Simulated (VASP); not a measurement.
Crystal: TiNi.

```xyz
4
Lattice="2.8837 0.0000 0.0000 0.0000 4.1062 0.0000 -0.6446 0.0000 4.6227" Properties=species:S:1:pos:R:3 pbc="T T T"
Ni   -0.0011    3.0796    0.8080
Ni    2.2402    1.0266    3.8146
Ti    1.5161    1.0266    1.3017
Ti    0.7230    3.0796    3.3209
```

| Item | Value |
| --- | --- |
| Program | VASP 6.6.1 |
| Task | single point |
| Functional | PBE |
| Potentials or basis | VASP PAW PBE potentials, release 64 (Ni, Ti_sv) |
| Cutoff | 520 eV |
| k mesh | 9 × 7 × 6 |
| Occupations | fermi-dirac, width 0.05 eV |
| Spin | collinear spin, ferromagnetic start |
| Starting moments | [1.0, 1.0, 1.0, 1.0] μB |

On this cell: pressure 0.7 GPa; largest force 0.118 eV/Å; net moment 0.00 μB per cell; band gap on the k mesh none (metal or under the smearing width).

The same run follows on a disturbed copy (atoms moved at random, drawn with an rms of 0.05 Å):

```
Ni Ti
1.0
     2.88370    0.00000    0.00000
     0.00000    4.10620    0.00000
    -0.64457    0.00000    4.62268
Ni Ti
2 2
Direct
  0.06086 0.76018 0.17368
  0.95831 0.24289 0.82993
  0.57629 0.24495 0.27602
  0.40386 0.74453 0.70962
```

Problem. What changes?

Solution. The energy (extrapolated to zero smearing) moves by +8.4 meV/atom; pressure 1.1 GPa; largest force 0.558 eV/Å; net moment 0.00 μB per cell; band gap on the k mesh none (metal or under the smearing width).

Forces in eV/Å, atoms in the order of the input:
```
Ni  -0.341 -0.436 -0.075
Ni  -0.085  0.209 -0.290
Ti   0.253  0.209  0.199
Ti   0.173  0.017  0.166
```

Stress tensor (GPa, compression positive):
```
 2.35 -0.01 -1.03
-0.01 -0.12 -0.51
-1.03 -0.51  1.17
```

Cost: of two timed runs behind this (PBE single point; inputs of 4 atoms), the shorter took 6.4 min of wall time and the longer 12 min, on one MPI rank of Intel Xeon Platinum 8488C (Sapphire Rapids). Launch command: `mpirun -np 1 vasp_std > vasp.out`. The hosts were shared, so the times are rough.
